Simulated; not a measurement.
Runs of the program on GdBi. It takes space group Fm-3m (No. 225, cubic). Conventional cell: a = 6.388 Å, b = 6.388 Å, c = 6.388 Å, α = 90.00°, β = 90.00°, γ = 90.00°. Around Bi (site symmetry m-3m) lie 6 Gd at 3.19 Å. Around Gd (site symmetry m-3m) lie 6 Bi at 3.19 Å. The cell is a database's computed one.

```csv
cell,pressure (GPa),moment (μB)
relaxed,0.0,6.98
relaxed to 5 GPa,5.0,6.97
relaxed to 30 GPa,30.0,(a)
relaxed to 20 GPa,20.0,6.95
relaxed to 10 GPa,10.0,6.97
```

Alike in all rows: task relaxation of cell and atoms; level PBEsol; potentials or basis all-electron LAPW, scalar-relativistic; spin collinear, ferromagnetic start; k mesh 7 × 7 × 7; smearing fermi-dirac 0.05 eV; basis error allowed 0.001 eV/atom.

Q: Estimate the missing entries.

A: (a) 6.94.

Caveats: an open f shell can end in a state above the lowest.

Time and hardware: 5 timed runs behind this (PBEsol cell relaxation; inputs of 2 atoms) took 63 to 95 s of wall time each (median 71 s), on 2 threads of Arm Neoverse V2. The hosts were shared, so the times are rough. The program was a development build.
